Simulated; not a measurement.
## From barrier to diffusion: Ga in Al

All numbers below come from DFT PBE, scalar-relativistic, plane waves, PAW. Settings: 420 eV cutoff, 3×3×3 k-mesh, Gaussian smearing of 0.10 eV, no spin polarisation.

Host crystal, relaxed:

```
Al
1.0
     0.00000    2.02081    2.02081
     2.02081    0.00000    2.02081
     2.02081    2.02081    0.00000
Al
1
Direct
  0.00000 0.00000 0.00000
```

In a supercell of 27 host sites, Ga trades places with a neighbouring Al vacancy, moving 2.63 Å. Climbing-image nudged elastic band at fixed cell; the order of the saddle wasn't checked, and the small cell leaves errors of about a tenth of an eV.

```csv
image,path (Å),E − E(0) (eV)
0,0.00,0.000
1,0.46,0.061
2,0.91,0.188
3,1.37,0.250
4,1.83,0.188
5,2.28,0.061
6,2.74,0.000
```

Question: What are the barriers forward and back, and what attempt frequency does the shape suggest?

Answer: Forward 0.25 eV, back 0.25 eV, the ends being level. For a sinusoidal profile E_b sin²(πx/l), with the Ga atom alone moving, ν = (1/l)√(E_b/2m) = 1.6×10¹² s⁻¹, within an order of magnitude of the customary 10¹³ s⁻¹; a true prefactor needs the vibrations at the minimum and at the saddle.

Question: With ν = 10¹³ s⁻¹, how often does the exchange happen at 300, 600 and 1000 K once atom and vacancy are neighbours, taking the host as solid throughout? Does that give the diffusivity?

Answer: k = ν exp(−E_b/k_BT):
```json
{"T (K)": "300", "k (1/s)": "6.4×10⁸", "wait (s)": "1.6×10⁻⁹"}
{"T (K)": "600", "k (1/s)": "8.0×10¹⁰", "wait (s)": "1.3×10⁻¹¹"}
{"T (K)": "1000", "k (1/s)": "5.5×10¹¹", "wait (s)": "1.8×10⁻¹²"}
```

No. The atom can jump only when a vacancy is beside it, so where vacancies are thermal the activation energy of diffusion adds the vacancy's formation energy less any binding to Ga; where doping, quenching or off-stoichiometry fixes their number, it doesn't. And repeated exchanges only swap the two back and forth: Ga gets on when the vacancy moves round it by other jumps, which the correlation factor counts. An error of 0.1 eV in the barrier changes k by a factor of 48 at 300 K and 3.2 at 1000 K.

Cost: 1 run of about 14 core-minutes, on AMD EPYC 7R43 (Zen 3) (shared hosts).